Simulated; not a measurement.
# Ni3Sb: starts and ends of a spin-polarised SCF

Wanted: the lowest electronic state of Ni3Sb in this cell. One SCF may end in a higher state, so several starts are tried. System: Ni3Sb, the deposited crystal structure (space group Pmmn); the cell holds 8 atoms. Source: COD entry 1537947.

Computed with an electronic-structure code (DFT PBE, PAW, plane waves, scalar-relativistic, unless a step's input says otherwise).

**1. Starting point**

The structure is orthorhombic, space group Pmmn (No. 59). The conventional cell has a = 4.301 Å, b = 5.350 Å, c = 4.526 Å, α = 90.00°, β = 90.00°, γ = 90.00°. Sb (site symmetry mm2) has 12 Ni at 2.62 to 2.67 Å as nearest neighbours. Ni (site symmetry m) has 4 Sb at 2.62 to 2.64 Å and 8 Ni at 2.62 to 2.68 Å as nearest neighbours. Ni (site symmetry mm2) is surrounded by 8 Ni at 2.62 to 2.64 Å and 4 Sb at 2.64 to 2.67 Å.

Structure file:

```
CELL_PARAMETERS angstrom
4.30100 0.00000 0.00000
0.00000 5.35000 0.00000
0.00000 0.00000 4.52600
ATOMIC_POSITIONS crystal
Sb 0.00000 0.00000 0.67000
Sb 0.50000 0.50000 0.33000
Ni 0.00000 0.25000 0.16700
Ni 0.00000 0.75000 0.16700
Ni 0.50000 0.75000 0.83300
Ni 0.50000 0.25000 0.83300
Ni 0.50000 0.00000 0.33000
Ni 0.00000 0.50000 0.67000
```

Labels such as Ni8 number the atoms in the order of the input file.

Planned first: parallel moments, plain SCF; opposed moments +-+-++, plain SCF; no spin polarisation; spin on, no moments given (the program may seed its own), plain SCF. Further starts follow from what these give.

“Plain SCF” means no search for lower states. 

Moments by site are taken inside atomic spheres; the rest lies between them.

**2. Parallel moments, plain SCF**

input.yaml

```yaml
crystal:
  lattice:
    - [4.301, 0.0, 0.0]
    - [0.0, 5.35, 0.0]
    - [0.0, 0.0, 4.526]
  atoms:
    - { symbol: Sb, position: [0.0, 0.0, 0.67] }
    - { symbol: Sb, position: [0.5, 0.5, 0.33] }
    - { symbol: Ni, position: [0.0, 0.25, 0.167], spin: 2.0 }
    - { symbol: Ni, position: [0.0, 0.75, 0.167], spin: 2.0 }
    - { symbol: Ni, position: [0.5, 0.75, 0.833], spin: 2.0 }
    - { symbol: Ni, position: [0.5, 0.25, 0.833], spin: 2.0 }
    - { symbol: Ni, position: [0.5, 0.0, 0.33], spin: 2.0 }
    - { symbol: Ni, position: [0.0, 0.5, 0.67], spin: 2.0 }
magnetization:
  spin_polarized: true
hamiltonian:
  xc: pbe
  pseudopotentials: { kind: paw }
basis:
  ecutwfc: 420
kpoints:
  mp_grid: { grid: [5, 4, 5] }
scf:
  occupations: { method: fermi_dirac, width: 0.05 }
  lower_state_search: "off"
output:
  forces: true
  stress: true
  write_density: true
  write_potential: true
  elf: true
  volumetric_format: npy
```

On the command line:

```bash
> dft run input.yaml --threads 2 --pin off --max-ram 5120MiB --backend cpu --events-out ev --progress --plain --runs-dir out
```

Output:

```text
Engine: dft, aarch64-unknown-linux-gnu
Pseudopotentials: kind: paw
Pseudopotential: Sb, paw, valence charge 15, recommended cutoff 420 eV (normal), Sb.paw
Pseudopotential: Ni, paw, valence charge 18, recommended cutoff 420 eV (normal), Ni.paw
Functional definition: PBE
  parameter kappa = 0.804
  parameter beta = 0.06672455060314922
  exchange = pbe_x(kappa = kappa, mu = beta*pi^2/3)
  correlation = pbe_c(beta = beta)
Crystal: 8 atoms, lattice volume = 104.145 Å³
Basis set: ecut = 420 eV, 2053 PW (Γ), exchange–correlation on 60×72×64 points (8 copies of the dense FFT grid, shifted against one another)
Bands: 90, of which v1, the nominal top of the filled ones, is band 69 counted from 1 (68 counted from 0)
Symmetry: 8 space group operations
Space group: Pmmn (ITA 59), of the structure as read, at distance tolerance 4.7e-5 Å
Magnetic group: BNS 59.405 (UNI 503), of the structure as read, at distance tolerance 4.7e-5 Å
k-points: 27 of 100
Non-local potential: Sb, projectors of the file, l = 0: 2, l = 1: 2, l = 2: 2, l = 3: 2
Non-local potential: Ni, projectors of the file, l = 0: 3, l = 1: 2, l = 2: 3, l = 3: 1
PAW form: soft (Blöchl's): semilocal exchange-correlation on the pseudo side does not see the compensation charge
PAW one-centre angular grid: Sb, 590 points (default); XC on 64 Gauss nodes
PAW one-centre angular grid: Ni, 590 points (default); XC on 64 Gauss nodes
Initial density: superposition of atomic densities (chi_scale 0.1, normalization cell)
Starting moments: Σ|m| = 12 μB on 6 of 8 sites
Initial wavefunctions: pseudopotential atomic-orbital guess
Functional: x = pbe(κ = 0.804, μ = 0.2195149727645171), c = pbe(β = 0.06672455060314922)
SCF iter   1: F=—  HF=-48008.132714 eV  |F-HF|=—  |Δ(HF+E_count)|=         —  Δρ=2.29e-1 (↑9.45e-2 ↓2.29e-1)  dr2=1.85e1  dr2_m=2.42e1  M=2.550 μB ∫|m|=3.453 μB  β_m=0.30  ethr=3.10e-3  ⟨swp⟩=6.0  Hψ=18328  notcnv=0  defer=12
preconditioner: auto → Kerker (q_TF=auto, 2.859 Å⁻¹)  [metal: Δε(μ)=0.018 eV  Ē_g=15.752 eV  σ=0.050 eV  W_gap=0.09  n_scr=38 (ndim 8)  ℏωp=34.5 eV  f_vac=0.000  D(μ)=5.59/eV (n_scr^D=52)]
spin=Collinear: Kerker preconditioning applied to the charge; magnetization (m = ρ↑ − ρ↓) channel mixes plain (no charge-response kernel on spin).
SCF iter   2: F=—  HF=-48006.174329 eV  |F-HF|=—  |Δ(HF+E_count)|=    1.96e0  Δρ=1.36e-1 (↑1.36e-1 ↓1.35e-1)  dr2=1.66e0  dr2_m=1.73e1  M=3.925 μB ∫|m|=4.748 μB  β_m=0.30  ethr=3.10e-3  ⟨swp⟩=2.9  Hψ=7945  notcnv=0  defer=670
Mixer restart at iter 2: flushing history
spin-set hold released at iteration 2 (the charge has settled, or the pull on large starting moments outlasts its swing): the magnetisation degrees of freedom join the quasi-Newton model from the next iteration; the mixer history was flushed
SCF iter   3: F=—  HF=-48006.969404 eV  |F-HF|=—  |Δ(HF+E_count)|=   7.95e-1  Δρ=1.23e-1 (↑1.01e-1 ↓1.23e-1)  dr2=1.97e0  dr2_m=1.18e1  M=3.155 μB ∫|m|=3.969 μB  β_m=0.56  ethr=1.20e-3  ⟨swp⟩=2.1  Hψ=6036  notcnv=0  defer=658
SCF iter   4: F=—  HF=-48013.053090 eV  |F-HF|=—  |Δ(HF+E_count)|=    6.08e0  Δρ=1.71e-1 (↑1.40e-1 ↓1.71e-1)  dr2=7.28e1  dr2_m=1.16e0  M=1.712 μB ∫|m|=2.140 μB  β_m=0.23  ethr=1.20e-3  ⟨swp⟩=4.0  Hψ=9970  notcnv=0  defer=658  recentre
SCF iter   5: F=—  HF=-48008.163648 eV  |F-HF|=—  |Δ(HF+E_count)|=    4.89e0  Δρ=6.07e-2 (↑6.07e-2 ↓4.57e-2)  dr2=1.51e0  dr2_m=2.27e0  M=1.889 μB ∫|m|=2.522 μB  β_m=0.29  ethr=1.20e-3  ⟨swp⟩=3.0  Hψ=10301  notcnv=0  defer=624
SCF iter   6: F=—  HF=-48008.309452 eV  |F-HF|=—  |Δ(HF+E_count)|=   1.46e-1  Δρ=1.62e-2 (↑1.62e-2 ↓7.07e-3)  dr2=1.96e-1  dr2_m=6.81e-2  M=0.354 μB ∫|m|=0.778 μB  β_m=0.64  ethr=1.10e-3  ⟨swp⟩=2.1  Hψ=6535  notcnv=0  defer=655
SCF iter   7: F=—  HF=-48008.372040 eV  |F-HF|=—  |Δ(HF+E_count)|=   6.26e-2  Δρ=8.51e-3 (↑8.51e-3 ↓7.37e-3)  dr2=1.35e-1  dr2_m=9.04e-3  M=0.094 μB ∫|m|=0.307 μB  β_m=0.82  ethr=1.42e-4  ⟨swp⟩=2.0  Hψ=6124  notcnv=0  defer=655
SCF iter   8: F=—  HF=-48008.372083 eV  |F-HF|=—  |Δ(HF+E_count)|=   4.22e-5  Δρ=3.93e-3 (↑3.14e-3 ↓3.93e-3)  dr2=3.62e-2  dr2_m=2.57e-3  M=-0.034 μB ∫|m|=0.058 μB  β_m=0.83  ethr=9.81e-5  ⟨swp⟩=2.0  Hψ=5499  notcnv=0  defer=655
SCF iter   9: F=—  HF=-48008.372871 eV  |F-HF|=—  |Δ(HF+E_count)|=   7.88e-4  Δρ=2.33e-3 (↑1.05e-3 ↓2.33e-3)  dr2=9.55e-3  dr2_m=4.78e-4  M=0.026 μB ∫|m|=0.066 μB  β_m=0.92  ethr=2.62e-5  ⟨swp⟩=1.0  Hψ=4837  notcnv=0  defer=655
SCF iter  10: F=—  HF=-48008.372432 eV  |F-HF|=—  |Δ(HF+E_count)|=   4.38e-4  Δρ=9.48e-4 (↑9.48e-4 ↓5.12e-4)  dr2=2.07e-4  dr2_m=4.88e-4  M=0.034 μB ∫|m|=0.056 μB  β_m=0.96  ethr=6.92e-6  ⟨swp⟩=1.0  Hψ=4315  notcnv=0  defer=655
SCF iter  11: F=—  HF=-48008.372628 eV  |F-HF|=—  |Δ(HF+E_count)|=   1.96e-4  Δρ=7.60e-4 (↑2.82e-4 ↓7.60e-4)  dr2=8.09e-4  dr2_m=7.50e-5  M=0.006 μB ∫|m|=0.020 μB  β_m=0.96  ethr=1.50e-7  ⟨swp⟩=2.0  Hψ=6720  notcnv=0  defer=655
SCF iter  12: F=—  HF=-48008.372608 eV  |F-HF|=—  |Δ(HF+E_count)|=   2.00e-5  Δρ=1.51e-4 (↑1.51e-4 ↓4.76e-5)  dr2=2.65e-5  dr2_m=3.96e-6  M=0.002 μB ∫|m|=0.004 μB  β_m=0.91  ethr=1.50e-7  ⟨swp⟩=1.9  Hψ=5367  notcnv=0  defer=655
SCF iter  13: F=—  HF=-48008.372615 eV  |F-HF|=—  |Δ(HF+E_count)|=   6.31e-6  Δρ=1.30e-4 (↑1.03e-4 ↓1.30e-4)  dr2=4.25e-5  dr2_m=2.50e-7  M=-0.000 μB ∫|m|=0.001 μB  β_m=0.91  ethr=1.92e-8  ⟨swp⟩=2.0  Hψ=6969  notcnv=0  defer=655
SCF iter  14: F=—  HF=-48008.372612 eV  |F-HF|=—  |Δ(HF+E_count)|=   2.36e-6  Δρ=5.12e-5 (↑5.10e-5 ↓5.12e-5)  dr2=8.56e-6  dr2_m=9.51e-8  M=-0.001 μB ∫|m|=0.001 μB  β_m=0.77  ethr=1.92e-8  ⟨swp⟩=2.0  Hψ=5272  notcnv=0  defer=655
SCF iter  15: F=—  HF=-48008.372612 eV  |F-HF|=—  |Δ(HF+E_count)|=   1.57e-7  Δρ=3.71e-5 (↑3.71e-5 ↓3.70e-5)  dr2=4.71e-6  dr2_m=2.02e-8  M=-0.000 μB ∫|m|=0.000 μB  β_m=0.88  ethr=6.20e-9  ⟨swp⟩=1.0  Hψ=4203  notcnv=0  defer=655
SCF iter  16: F=—  HF=-48008.372612 eV  |F-HF|=—  |Δ(HF+E_count)|=   1.92e-7  Δρ=1.54e-5 (↑1.54e-5 ↓1.51e-5)  dr2=7.89e-7  dr2_m=1.46e-9  M=-0.000 μB ∫|m|=0.000 μB  β_m=0.72  ethr=3.42e-9  ⟨swp⟩=1.0  Hψ=4203  notcnv=0  defer=655
SCF iter  17: F=-48008.372612 eV  HF=-48008.372612 eV  |F-HF|=5.96e-9  |Δ(HF+E_count)|=   4.44e-8  Δρ=1.48e-6 (↑1.40e-6 ↓1.48e-6)  dr2=7.12e-9  dr2_m=9.51e-11  M=-0.000 μB ∫|m|=0.000 μB  ethr=7.25e-11  ⟨swp⟩=13.1  Hψ=37754  notcnv=0
WARN: the starting moments were not kept: the SCF closed with an absolute magnetisation of 1.4e-5 μB, where they sum to 12 μB in size (6 sites). That is at most 0.1 of that sum. Measured as dr2_m measures the in/out step, that magnetisation stands 1.2e-11 eV from none, at or under the dr2_threshold of 1.0e-7 eV: it is no larger than a step whose dr2_m would equal this threshold. The system may hold no moment; this SCF shows only that its start led to no more than that. To try another start: raise the starting moments (crystal.atoms[].spin, magnetization.per_species, magnetization.initial_magnetization, or on a non-collinear deck that types none of these the spinor_matrix: blocks that start its atoms; where the total moment is fixed, keep their sum and leave initial_magnetization as it is; typed ones take the place of any that the run laid by itself, positive ones on a crystal's lanthanoids without a Hubbard term where scf.initial_density.shell_occupations: [] is typed) or, if the notice of its spin-set hold's release reads "site moments contracting" or "site moments show no strong build", lengthen the hold (scf.mixing.spin_hold: { on: { confirm: 4 } }). Each may lead to a state that holds a moment. A second SCF, from the converged charge density, with the starting moments and any scf.initial_density.shell_occupations laid on it anew, would have followed, and was not run: the deck does not ask for one (magnetization.retry_lost_moments is false, the default). To let it run, set magnetization.retry_lost_moments: true and run the deck again, where that key's refused combinations let it; where memory then withholds it, that run's warning says so.
SCF 1 converged in 17 iterations: F = -48008.372612 eV  dr2 = 7.12e-9
SCF converged after 17 iterations
Magnetization: -0.0000 μB (69.0000 up, 69.0000 down)
Absolute magnetization: 0.0000 μB (∫|ρ↑−ρ↓|, with the PAW one-centre terms)
Spin contamination: 0.0000 ħ² per cell (⟨S²⟩ above its minimum at these occupations)
Per-site moments (μB) at R_I (Å): [(7.469958346441836e-7, 1.0795216881409992), (7.469958347845568e-7, 1.0795216881409992), (-1.0531600573043675e-6, 1.0795216881409992), (-1.0531600574045755e-6, 1.0795216881409992), (-1.0531600575889784e-6, 1.0795216881409992), (-1.0531600575034543e-6, 1.0795216881409995), (-1.3889377626500674e-6, 1.0795216881409995), (-1.388937762419666e-6, 1.0795216881409992)]
Free energy (F): -48008.372612 eV
Harris-Foulkes:  -48008.372612 eV  (|F-HF|=5.96e-9)
Internal energy: -48008.327131 eV  (E = F + TS)
E sigma→0 (E₀):  -48008.349872 eV
Entropy (-TS):   -0.045481 eV (-5.685 meV/atom)
Fermi energy:    17.951019 eV
--- Per-component energies (eV) ---
  E_band       = -1823.269293
  E_kinetic    = 2128.230357
  E_local      = -24256.306083  (includes V_loc(G=0)·N_el)
  E_nonlocal   = 4580.049717
  E_hartree    = 10395.271953
  E_xc         = -786.454216
  E_vxc        = -850.236040  (∫ρ·V_xc dr)
  E_paw        = -18970.361388  (= ΣΔE_a)
  E_vpaw       = -4215.551061  (= ΣTr[D̂ρ^β])
  E_aug_tail   = 0.003049  (compensation charges beyond the density's cutoff)
  E_ewald      = -21098.760520
  E_smearing   = -0.045481  (= −TS)
  E_closure    = 0.000000  (closes the sum)
  Σ components = -48008.372612   (vs F -48008.372612, Δ=0.00e0)
--- Forces (eV/Å), atoms counted from 1 ---
  atom   1  Sb     0.00000000     0.00000000     0.34598088
  atom   2  Sb     0.00000000     0.00000000    -0.34598088
  atom   3  Ni     0.00000000     0.01413810    -0.06809996
  atom   4  Ni     0.00000000    -0.01413810    -0.06809996
  atom   5  Ni     0.00000000     0.01413810     0.06809996
  atom   6  Ni     0.00000000    -0.01413810     0.06809996
  atom   7  Ni     0.00000000     0.00000000    -0.35919992
  atom   8  Ni     0.00000000     0.00000000     0.35919992
  max |Σ_I F_I| component: 5.55e-17 eV/Å
--- Stress (GPa, compression-positive) ---
       -0.926316       0.000000       0.000000
        0.000000      -0.946844       0.000000
        0.000000       0.000000       0.698099
  P = ⅓ Tr σ = -0.3917 GPa (-3.917 kbar)
--- Band table (eV; the first three rows and the last of 54) ---
  k-point 0 ↑: bands = ["-85.0013", "-84.9965", "-84.9954", "-84.9912", "-84.8998", "-84.8993", "-45.4632", "-45.4534", "-45.4460", "-45.4406", "-45.4363", "-45.4283", "-45.4232", "-45.4223", "-45.3999", "-45.3835", "-45.3821", "-45.3697", "-45.3521", "-45.3459", "-45.3446", "-45.3424", "-45.2512", "-45.2507", "-11.5174", "-11.5173", "-11.5130", "-11.5087", "-11.5020", "-11.5018", "-11.4965", "-11.4934", "-11.4906", "-11.4840", "5.1090", "7.9066", "11.3375", "13.0723", "13.2156", "13.4367", "13.9998", "14.0903", "14.1577", "14.6892", "14.7606", "15.2054", "15.2555", "15.3244", "15.4290", "15.6152", "15.8725", "16.0682", "16.1042", "16.1750", "16.2362", "16.3928", "16.6707", "16.6950", "16.7156", "16.9101", "16.9563", "17.0331", "17.0424", "17.1323", "17.1904", "17.4538", "17.4829", "17.5198", "17.9685", "18.5035", "19.3801", "19.8174", "20.0255", "20.8611", "21.1306", "22.2737", "22.4886", "22.9145", "23.7886", "24.0948", "24.4161", "26.3074", "26.7971", "27.3271", "28.1841", "28.5321", "29.1586", "29.4374", "30.0995", "30.1300"]
  k-point 1 ↑: bands = ["-85.0012", "-84.9965", "-84.9954", "-84.9912", "-84.8998", "-84.8994", "-45.4614", "-45.4540", "-45.4444", "-45.4397", "-45.4393", "-45.4297", "-45.4231", "-45.4225", "-45.4011", "-45.3822", "-45.3815", "-45.3701", "-45.3502", "-45.3472", "-45.3430", "-45.3421", "-45.2527", "-45.2510", "-11.5173", "-11.5170", "-11.5133", "-11.5086", "-11.5034", "-11.5005", "-11.4962", "-11.4935", "-11.4905", "-11.4843", "5.3438", "7.8049", "11.6063", "11.9313", "13.2566", "13.2587", "14.0721", "14.1903", "14.3533", "14.8430", "14.9351", "15.1208", "15.1655", "15.1836", "15.3859", "15.6105", "15.9488", "16.1093", "16.1191", "16.1556", "16.1637", "16.4809", "16.6559", "16.6739", "16.6916", "16.7992", "16.8340", "17.0100", "17.1725", "17.1991", "17.2770", "17.3555", "17.5111", "17.5279", "17.9360", "18.7285", "19.3579", "19.8353", "20.0780", "20.6233", "21.0458", "22.5554", "22.8219", "22.8688", "23.1600", "24.4527", "25.0771", "26.6446", "27.0773", "27.5870", "27.5942", "27.8380", "28.2313", "28.7004", "31.7354", "31.9219"]
  k-point 2 ↑: bands = ["-85.0009", "-84.9965", "-84.9955", "-84.9912", "-84.8998", "-84.8996", "-45.4582", "-45.4546", "-45.4442", "-45.4415", "-45.4380", "-45.4321", "-45.4232", "-45.4230", "-45.4033", "-45.3823", "-45.3776", "-45.3719", "-45.3481", "-45.3473", "-45.3416", "-45.3416", "-45.2549", "-45.2520", "-11.5173", "-11.5164", "-11.5135", "-11.5085", "-11.5058", "-11.4979", "-11.4963", "-11.4936", "-11.4903", "-11.4849", "5.9049", "7.3871", "11.1933", "12.3204", "12.6914", "13.0787", "13.5689", "14.3466", "14.5922", "14.8828", "14.9256", "15.0891", "15.0918", "15.2872", "15.4673", "15.5904", "15.8538", "15.9854", "16.0893", "16.1312", "16.2504", "16.4586", "16.5969", "16.6345", "16.6670", "16.7475", "16.7576", "16.9470", "17.2329", "17.4152", "17.4415", "17.4730", "17.6014", "17.9161", "18.1329", "18.3555", "18.5844", "19.5077", "19.6752", "20.7662", "21.9842", "22.4720", "22.5726", "23.7888", "23.8961", "24.7610", "25.9688", "26.2039", "26.3259", "26.6370", "27.4676", "27.8361", "29.2092", "31.0925", "31.2986", "31.4487"]
  k-point 26 ↓: bands = ["-84.9968", "-84.9968", "-84.9951", "-84.9951", "-84.8998", "-84.8998", "-45.4599", "-45.4599", "-45.4527", "-45.4527", "-45.4101", "-45.4101", "-45.4037", "-45.4037", "-45.4009", "-45.4009", "-45.3961", "-45.3961", "-45.3493", "-45.3493", "-45.3428", "-45.3428", "-45.2525", "-45.2525", "-11.5117", "-11.5117", "-11.5100", "-11.5100", "-11.5034", "-11.5034", "-11.4938", "-11.4938", "-11.4885", "-11.4885", "7.3384", "7.3384", "11.2732", "11.2732", "11.9916", "11.9916", "13.3955", "13.3955", "14.7316", "14.7316", "15.2961", "15.2961", "15.3364", "15.3364", "15.6961", "15.6961", "15.8686", "15.8686", "16.1293", "16.1293", "16.2301", "16.2301", "16.5209", "16.5209", "16.6232", "16.6232", "16.7811", "16.7811", "17.0719", "17.0719", "17.3434", "17.3434", "17.4300", "17.4300", "17.5948", "17.5948", "17.7302", "17.7302", "22.5894", "22.5894", "23.8624", "23.8624", "24.9339", "24.9339", "25.7283", "25.7283", "26.5308", "26.5308", "27.1460", "27.1460", "28.2636", "28.2636", "29.2588", "29.2588", "29.9965", "29.9965"]
```

Wall time 39 s (2 threads of Arm Neoverse V1, shared host); peak memory 0.65 GiB.

Result: non-magnetic, no gap on the k-mesh.

Density in a lattice plane of the grid's cell (edges 5.35 and 4.53 Å, at 0.000 of the third edge), which holds Sb and Ni.

Values in e/Å³, 10 rows by 12 columns:
```
 0.52  0.44  0.35  0.29  0.27  0.30  0.36  0.30  0.27  0.29  0.35  0.44
 3.84  1.65  0.49  0.29  0.35  1.78  4.86  1.78  0.35  0.29  0.49  1.65
20.61  6.91  0.80  0.34  0.61 11.15 46.43 11.15  0.61  0.34  0.80  6.91
13.04  4.56  0.67  0.31  0.50  6.47 24.01  6.47  0.50  0.31  0.67  4.56
 1.47  0.84  0.38  0.25  0.28  0.73  1.47  0.73  0.28  0.25  0.38  0.84
 0.37  0.35  0.35  0.37  0.31  0.27  0.27  0.27  0.31  0.37  0.35  0.35
 0.25  0.37  1.60  4.15  1.49  0.34  0.24  0.34  1.49  4.15  1.60  0.37
 0.27  0.67 10.71 43.82  9.19  0.61  0.26  0.61  9.19 43.82 10.71  0.67
 0.25  0.56  6.92 25.87  6.05  0.51  0.23  0.51  6.05 25.87  6.92  0.56
 0.25  0.32  0.70  1.28  0.64  0.27  0.19  0.27  0.64  1.28  0.70  0.32
```
Columns run along the first of these edges and rows up along the second, over one cell in 12 and 10 even steps from the bottom left corner. Atoms in the plane (fractional): Sb at (0.00, 0.67), Ni at (0.25, 0.17), Ni at (0.75, 0.17), Ni at (0.50, 0.67).

ELF in the same plane.

Values, 10 rows by 12 columns:
```
0.34 0.37 0.35 0.24 0.23 0.20 0.18 0.20 0.23 0.24 0.35 0.37
0.12 0.23 0.36 0.37 0.17 0.23 0.31 0.23 0.17 0.37 0.36 0.23
0.00 0.05 0.30 0.35 0.18 0.39 0.66 0.39 0.18 0.35 0.30 0.05
0.01 0.09 0.31 0.35 0.18 0.33 0.51 0.33 0.18 0.35 0.31 0.09
0.24 0.30 0.37 0.33 0.22 0.19 0.22 0.19 0.22 0.33 0.37 0.30
0.41 0.39 0.26 0.19 0.20 0.24 0.22 0.24 0.20 0.19 0.26 0.39
0.32 0.19 0.22 0.30 0.22 0.17 0.26 0.17 0.22 0.30 0.22 0.19
0.25 0.17 0.38 0.64 0.38 0.17 0.23 0.17 0.38 0.64 0.38 0.17
0.27 0.18 0.34 0.52 0.34 0.18 0.25 0.18 0.34 0.52 0.34 0.18
0.37 0.25 0.19 0.21 0.18 0.21 0.28 0.21 0.18 0.21 0.19 0.25
```
Columns run along the first of these edges and rows up along the second, over one cell in 12 and 10 even steps from the bottom left corner. Atoms in the plane (fractional): Sb at (0.00, 0.67), Ni at (0.25, 0.17), Ni at (0.75, 0.17), Ni at (0.50, 0.67).

Both are smooth fields of the valence electrons: close to the nuclei they are not physical.

[end of part 1 of 2]
